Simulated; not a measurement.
# What strain does to CaC2 (C2/c)

A 6-atom cell of CaC2 (C2/c) from a materials database, relaxed with r2SCAN. It is monoclinic, C2/c (No. 15); conventional cell a = 6.593 Å, b = 4.168 Å, c = 7.330 Å, β = 106.7°, 16.08 Å³ an atom. Ca is surrounded by 8 C at 2.56–2.82 Å; C is surrounded by 1 C at 1.25 Å and 4 Ca at 2.56–2.82 Å.

The axes x, y and z are those of this cell:
```xyz
6
Lattice="3.2967 -2.0840 0.0203 3.2967 2.0840 0.0203 -2.1537 0.0000 7.0065" Properties=species:S:1:pos:R:3 pbc="T T T"
Ca    1.6814    1.3454    5.2751
Ca    2.7582   -1.3454    1.7719
C     0.6592   -0.5844    3.9298
C     2.7036   -0.5844    6.6204
C     1.7360    0.5844    0.4266
C     3.7804    0.5844    3.1172
```

Unstrained: The PBE gap is indirect, 1.963 eV (k = (0.219, -0.229, 0) to Y₂), below the direct gap of 2.633 eV at Y₂. The r2SCAN gap is indirect, 2.306 eV (k = (0.219, -0.229, 0) to Y₂), below the direct gap of 2.995 eV at Y₂. The HSE06 gap is indirect, 3.276 eV (k = (0.219, -0.229, 0) to Y₂), below the direct gap of 4.030 eV at Y₂. Meshes: PBE 8×8×4, r2SCAN 8×8×4, HSE06 4×4×2. Strains are changes of length per length, and xy shears are angles. After each strain the atoms were relaxed again with r2SCAN within the symmetry that the strain leaves, so tilts or polar shifts that break it weren't tested; points keep the names that they have in the unstrained zone. The values are computed, spin-unpolarised, and not measurements.

Changes of the least gap in eV (an overlap counts as a negative gap):
```csv
strain,volume change (%),space group,PBE,r2SCAN,HSE06,"energy rise, r2SCAN (meV/atom)"
"xy shear, engineering strain (angle) -3.88 %",0.0,P-1,+0.016,+0.017,+0.017,1.7
uniaxial -4.81 % along z,-4.8,C2/c,-0.275,-0.283,-0.289,10.4
isotropic +4.36 % on every length,+13.7,C2/c,+0.396,+0.410,+0.412,43.0
```

Xy shear, engineering strain (angle) -3.88 %. HSE06: the gap goes from 3.276 to 3.293 eV (+0.017 eV); the edges go from (0.219, -0.229, 0) → Y₂ to (0.276, -0.172, -0.021) → Y₂. Stress change with r2SCAN, compression positive: xx +0.27, yy -0.06, zz +0.03, xy +0.88, xz -0.20, yz +1.02 GPa.

Uniaxial -4.81 % along z, other directions held. HSE06: the gap goes from 3.276 to 2.987 eV (-0.289 eV); the edges go from (0.219, -0.229, 0) → Y₂ to Γ–C (0.64) → Y₂. Stress change with r2SCAN, compression positive: xx +1.51, yy +3.81, zz +4.42, xz +0.61 GPa.

Isotropic +4.36 % on every length. HSE06: the gap goes from 3.276 to 3.688 eV (+0.412 eV). Stress change with r2SCAN, compression positive: xx -5.24, yy -5.85, zz -5.70, xz -0.31 GPa. For HSE06, dE_g/d ln V = 3.2 eV over this step.

Where an edge lies off the special points, it is a point of the mesh or the k point where a search put PBE's edge or least direct gap, reused for the other functionals, whose own edges may lie a little apart.

Coordinates of k points refer to the reciprocal vectors of the primitive cell of the runs.

The meshes of the hybrids are coarse, so their gaps aren't converged to the digits shown.

Wall-clock times with 6 atoms in the input: PBE single point (4 runs), 3.1 to 5.2 s each; r2SCAN single point (4 runs), 8.6 to 13 s each; HSE06 single point (4 runs), 31 to 41 s each. They ran on 4 threads of Arm Neoverse V1. Launch command: `dft run input.yaml --threads 4 --pin off --max-ram 4608MiB --backend cpu --events-out ev --progress --plain --runs-dir out`. This isn't a like-for-like benchmark. The hosts were shared, so the times are rough. The program was a development build.
